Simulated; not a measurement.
The system is EuCd2As2.

```
CELL_PARAMETERS angstrom
4.47037 0.00000 0.00000
-2.23518 3.87145 0.00000
0.00000 0.00000 7.27757
ATOMIC_POSITIONS crystal
Eu 0.00000 0.00000 0.00000
Cd 0.33333 0.66667 0.63476
Cd 0.66667 0.33333 0.36524
As 0.33333 0.66667 0.24426
As 0.66667 0.33333 0.75574
```

The cell is a database's computed one.

Program: an electronic-structure code. Alike in all runs: potentials or basis built-in PAW; cell as given; cutoff (eV) 420.

Order these runs on this cell by their pressure, lowest first.
A. level PBE; spin collinear, ferromagnetic start; k mesh 7 × 7 × 4; smearing gaussian 0.015 eV
B. level LDA; spin collinear, ferromagnetic start; k mesh 7 × 7 × 4; smearing fermi-dirac 0.05 eV; points for each segment of the path 14
C. level PBEsol; spin non-collinear, ferromagnetic start, SOC; k mesh 5 × 5 × 3; smearing fermi-dirac 0.05 eV; points for each segment of the path 14
D. level revPBE; spin collinear, ferromagnetic start; k mesh 7 × 7 × 4; smearing fermi-dirac 0.05 eV; points for each segment of the path 14

B (-4.5 GPa), C (-2.3 GPa), A (0.9 GPa), D (2.5 GPa).

Caveats: a cell with one magnetic atom can't hold antiferromagnetic order, which such compounds often take; the PAW data sets come from PBE, with cores solved anew for the run's functional, which leaves a small shift of forces and pressure (some runs); the thresholds are loose for stress (some runs).

Wall times with 5 atoms in the input: PBE single point, 40 s; revPBE band structure, 1.7 min; LDA band structure, 2 min; PBEsol band structure with spin-orbit coupling, 7.8 min. They ran on 2 threads of Intel Xeon at 2.5 GHz (Skylake/Cascade Lake). Each time covers all that its run computed. The hosts were shared with other jobs. The program was a development build.
